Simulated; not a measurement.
Starting structure of a cell relaxation (symmetry kept):

```xyz
5
Lattice="3.9767 0.0000 0.0000 0.0000 2.9963 3.0292 0.0000 -2.9963 3.0292" Properties=species:S:1:pos:R:3 pbc="T T T"
Rb    0.0000    0.0000    0.0094
Nb    1.9883    0.0000    3.1794
O     0.0000    0.0000    2.8497
O     1.9883   -1.4075    4.3684
O     1.9883    1.4075    4.3684
```

Computed with DFT PBE, scalar-relativistic, plane waves, PAW.

Cutoff 420 eV; k points 6×6×6 on the computed 5-atom cell (Γ-centred); Gaussian smearing, width 0.02 eV; no spin polarisation.

**Question.** What does it relax to?

**Answer.** The volume rises by 0.06 Å³/atom to 14.50 Å³/atom, and the energy changes by under 0.1 meV/atom. Final structure:
```xyz
5
Lattice="3.9710 0.0000 0.0000 0.0000 3.0046 3.0375 0.0000 -3.0046 3.0375" Properties=species:S:1:pos:R:3 pbc="T T T"
Rb    0.0000    0.0000    0.0116
Nb    1.9855    0.0000    3.1925
O     0.0000    0.0000    2.8535
O     1.9855   -1.4078    4.3791
O     1.9855    1.4078    4.3791
```

Cost: 1 run of about 1.1 core-minutes, on Intel Xeon Platinum 8488C (Sapphire Rapids) (shared hosts).